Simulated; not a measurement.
**EuZn: a single-point run**

The task is a single-point run on EuZn. The structure is shown as the input types it.

Computed with an electronic-structure code (DFT, PBE, PAW with the program's default frozen-core files, scalar-relativistic, unless a step's input says otherwise).

**1. The structure to begin with**

Symmetry: Pm-3m, No. 221, cubic system. The conventional cell has a = 3.808 Å, b = 3.808 Å, c = 3.808 Å, α = 90.00°, β = 90.00°, γ = 90.00°. Eu (site symmetry m-3m) has 8 Zn at 3.30 Å as nearest neighbours. Zn (site symmetry m-3m) is surrounded by 8 Eu at 3.30 Å.

As a file:

```xyz
2
Lattice="3.8080 0.0000 0.0000 0.0000 3.8080 0.0000 0.0000 0.0000 3.8080" Properties=species:S:1:pos:R:3 pbc="T T T"
Eu    0.0000    0.0000    0.0000
Zn    1.9040    1.9040    1.9040
```

**2. The calculation**

input.yaml

```yaml
crystal:
  lattice:
    - [3.808, 0.0, 0.0]
    - [0.0, 3.808, 0.0]
    - [0.0, 0.0, 3.808]
  atoms:
    - { symbol: Eu, position: [0.0, 0.0, 0.0], spin: 6.8, spin_axis: [0.0, 0.0, 1.0] }
    - { symbol: Zn, position: [0.5, 0.5, 0.5] }
magnetization:
  noncollinear: true
  spin_spiral: { q: [0.1, 0.1, 0.0] }
kpoints:
  mp_grid: { grid: [10, 10, 10], shift: [0.5, 0.5, 0.0] }
scf:
  occupations: { method: fermi_dirac, width: 0.08 }
  max_iter: 100
hamiltonian:
  xc: pbe
  pseudopotentials: { kind: paw }
output:
  eigenvalues: false
```

The run is started by

```bash
$ dft run input.yaml --threads 2 --pin off --max-ram 5120MiB --backend cpu --events-out ev --progress --plain --runs-dir out
```

Output:

```text
Error: inconsistent input (magnetization.spin_spiral, crystal.atoms[].spin_axis): no atom starts with a moment across z, which is what a spiral turns (a moment without a spin_axis starts along z); type a spin_axis across z, or at a slant to it for a cone
```

Wall time 0.04 s (2 threads of Arm Neoverse V1, shared host); peak memory 0.054 GiB.

**3. Reading the log**

The program refused the input before any cycle. Its message: «inconsistent input (magnetization.spin_spiral, crystal.atoms[].spin_axis): no atom starts with a moment across z, which is what a spiral turns (a moment without a spin_axis starts along z); type a spin_axis across z ...»

Each setting is valid alone, but not together.

What to do: change one of the two, as the message says.

**4. Again, with the input mended**

Other changes include scf.max_iter.

Changes to input.yaml since step 2:

```diff
@@ -6,3 +6,3 @@
   atoms:
-    - { symbol: Eu, position: [0.0, 0.0, 0.0], spin: 6.8, spin_axis: [0.0, 0.0, 1.0] }
+    - { symbol: Eu, position: [0.0, 0.0, 0.0], spin: 6.8, spin_axis: [1.0, 0.0, 0.0] }
     - { symbol: Zn, position: [0.5, 0.5, 0.5] }
@@ -15,3 +15,2 @@
   occupations: { method: fermi_dirac, width: 0.08 }
-  max_iter: 100
 hamiltonian:
```

The run is started by

```bash
$ dft run input.yaml --threads 2 --pin off --max-ram 5120MiB --backend cpu --events-out ev --progress --plain --runs-dir out
```

Excerpt of the output:

```text
[...]
Basis set: ecut = 420 eV, 1045 PW (Γ)
[...]
k-points: 180 of 1000
[...]
SCF iter   1: F=—  HF=-12084.404594 eV  |F-HF|=—  |Δ(HF+E_count)|=         —  Δρ=4.88e-1  dr2=3.85e0  dr2_m=3.02e1  ethr=3.10e-3  |M|=7.79e0 ∫|m|=7.81e0 μB  |m|>n=0.0e0 m-floor=0.0e0 τ_xc=3.5e-2 mc-row=0.0e0  β_m=1.00  ⟨swp⟩=6.2  Hψ=27531  notcnv=0
preconditioner: auto → Kerker (q_TF=auto, 2.451 Å⁻¹)  [metal: Δε(μ)=0.000 eV  Ē_g=8.045 eV  σ=0.080 eV  W_gap=0.00  n_scr=18 (ndim 8)  ℏωp=26.0 eV  f_vac=0.000  D(μ)=2.10/eV (n_scr^D=18)]
[...]
SCF iter   2: F=—  HF=-12076.877998 eV  |F-HF|=—  |Δ(HF+E_count)|=    7.53e0  Δρ=6.07e-2  dr2=4.98e-1  dr2_m=4.92e-1  ethr=3.10e-3  |M|=7.45e0 ∫|m|=7.48e0 μB  |m|>n=2.9e-3 m-floor=2.9e-3 τ_xc=1.3e-1 mc-row=2.9e-3  β_m=1.00  ⟨swp⟩=5.3  Hψ=23620  notcnv=0  defer
[...]
SCF converged after 17 iterations
Magnetization: |M| = 7.0186 μB,  M = (+7.0186, +0.0000, +0.0000) μB
[...]
Free energy (F): -12086.106166 eV
[...]
E sigma→0 (E₀):  -12086.080007 eV
[...]
Fermi energy:    9.761940 eV
[...]
SCF iter   2: F=—  HF=-12086.106166 eV  |F-HF|=—  |Δ(HF+E_count)|=   8.57e-7  Δρ=8.04e-6  dr2=3.10e-8  dr2_m=8.24e-9  ethr=4.21e-11  |M|=7.02e0 ∫|m|=7.05e0 μB  |m|>n=0.0e0 m-floor=0.0e0 τ_xc=5.1e-3 mc-row=0.0e0  β_m=0.30  ⟨swp⟩=5.6  Hψ=27580  notcnv=0
SCF iter   3: F=-12086.106166 eV  HF=-12086.106166 eV  |F-HF|=3.77e-10  |Δ(HF+E_count)|=  5.69e-10  Δρ=2.09e-6  dr2=4.67e-9  dr2_m=5.60e-10  ethr=4.21e-11  |M|=7.02e0 ∫|m|=7.05e0 μB  |m|>n=0.0e0 m-floor=0.0e0 τ_xc=5.1e-3 mc-row=0.0e0  ⟨swp⟩=1.6  Hψ=18599  notc
[...]
SCF converged after 20 iterations (17 of them on 38 bands)
Magnetization: |M| = 7.0186 μB,  M = (+7.0186, +0.0000, +0.0000) μB
[...]
Free energy (F): -12086.106166 eV
[...]
E sigma→0 (E₀):  -12086.080003 eV
[...]
Fermi energy:    9.761976 eV
[...]
```

Wall time 2.5 min (2 threads of Arm Neoverse V1, shared host); peak memory 0.95 GiB.

**5. Outcome**

| quantity | value |
| --- | --- |
| first try | refused |
| cause | settings that exclude each other |
| second try | converged, 20 SCF cycles |
| energy (zero set by the potentials) | -12086.1062 eV |
| absolute moment | 7.05 μB |

With the input mended the run converges in 20 SCF cycles.
